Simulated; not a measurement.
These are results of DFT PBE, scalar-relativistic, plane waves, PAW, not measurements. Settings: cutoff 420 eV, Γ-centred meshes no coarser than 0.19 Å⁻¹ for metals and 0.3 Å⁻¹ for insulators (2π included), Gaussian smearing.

These are static lattice energies at zero pressure. Only the structures computed here compete, so a lower one can exist. The k mesh leaves about 4 meV/atom of noise in metals. Spin–orbit coupling is left out. No run is spin-polarised.

5 distinct structures were compared, and only named types are asked about.

(1) Which is lower for BaTl₂, the cuprite or the Cu2Sb structure, and by how much?

(2) Which is lower for BaTl₂, the Cu2Sb or the cubic Laves (C15) structure, and by how much?

(3) Which is lower for BaTl₂, the cuprite or the cubic Laves (C15) structure, and by how much?

Results:

(1) The Cu2Sb structure, by 1123 meV/atom. It takes 37.3 Å³/atom against 76.6.

(2) The Cu2Sb structure, by 38 meV/atom. It takes 37.3 Å³/atom against 34.8.

(3) The cubic Laves (C15) structure, by 1084 meV/atom. It takes 34.8 Å³/atom against 76.6.

Cost: 7 of the runs behind this (PBE cell relaxation) took 4.9 s to 4.3 min of wall time each (median 82 s), on 1 to 2 threads of Arm Neoverse V1 or Intel Xeon 6975P-C (Granite Rapids), where recorded. Some hosts were shared, so the times are rough. The program was a development build.
